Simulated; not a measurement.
# CuS: gradients before and after relaxing the atoms

Start: a Materials Project structure (computed, not necessarily an observed phase).

Space group Cmcm (No. 63); a = 3.7541, b = 6.5511, c = 16.2929 Å.

```
site  Wyckoff  site symmetry       x       y       z
 Cu1       8f            m..  0.5000  0.8380  0.1066
 Cu4       4c            m2m  0.5000  0.8640  0.7500
  S7       8f            m..  0.5000  0.5042  0.0642
  S8       4c            m2m  0.5000  0.8048  0.2500
```

One atom of each set is listed; the run and its k-mesh use a cell of 12 atoms with edges of 3.78, 3.78, 16.29 Å.

All values are calculated (DFT, PBE, plane waves and PAW, scalar-relativistic, collinear spin, 420 eV cutoff, Γ-centred 14×14×3 k-points, Fermi–Dirac smearing 0.05 eV), not measured. Start moments as typed (μB): 1 on each Cu, none on the rest.

The largest force at the start is 0.19 eV/Å. Relaxing the ions at fixed cell moves them by 0.195 Å at most (atom 4, Cu) and 0.114 Å rms. End positions:

Cu1 (0.5000, 0.8413, 0.1083)
Cu4 (0.5000, 0.8937, 0.7500)
S7 (0.5000, 0.5067, 0.0648)
S8 (0.5000, 0.7756, 0.2500)

| site | moved (Å) | first shell before | first shell after | V_zz before (10²¹ V/m²) | η before |
| --- | --- | --- | --- | --- | --- |
| Cu1 | 0.036 | 4 S at 2.28–2.35 Å | 4 S at 2.28–2.35 Å | 0.42 | 0.05 |
| Cu4 | 0.195 | 3 S at 2.17–2.18 Å | 3 S at 2.17–2.18 Å | 4.48 | 0.08 |
| S7 | 0.019 | 1 S at 2.09 Å, 3 Cu at 2.28–2.29 Å | 1 S at 2.11 Å, 3 Cu at 2.28–2.30 Å | 19.25 | 0.02 |
| S8 | 0.191 | 5 Cu at 2.17–2.35 Å | 5 Cu at 2.17–2.35 Å | 1.15 | 0.31 |

Question: How do the gradients change?

Answer: 

```csv
site,V_zz after,η after,change of V_zz
Cu1,0.68,0.30,+0.26
Cu4,4.41,0.18,-0.07
S7,19.39,0.04,+0.14
S8,-1.01,0.96,–
```

The largest change of V_zz along a kept axis is on Cu1, from 0.42 to 0.68. The whole tensor moves most on S7, by 0.65 along its most changed direction. In per cent, |V_zz| changes by -1 on Cu, +1 on S (all sites that start above 2). Where |V_zz| stays above 0.1 and the axes keep their order, η moves most on Cu1, from 0.05 to 0.30. On S8 the largest principal value lies along another axis in the second run, so the two V_zz can't be compared directly.

The run finds no gap above 0.1 eV (a metal, or nearly one), so the gradients can move by 10 % or more with the k-mesh. The start moments die out, and the run ends without spin.

Of two timed runs behind this (inputs of 12 atoms), the shorter needed 62 s of wall time and the longer 4 min, on 4 threads of Intel Xeon 6975P-C (Granite Rapids). Launch command: `dft run input.yaml --threads 4 --pin off --max-ram 8192MiB --backend cpu --events-out ev --progress --plain --runs-dir out`. The hosts were shared, so the times are rough. The program was a development build.
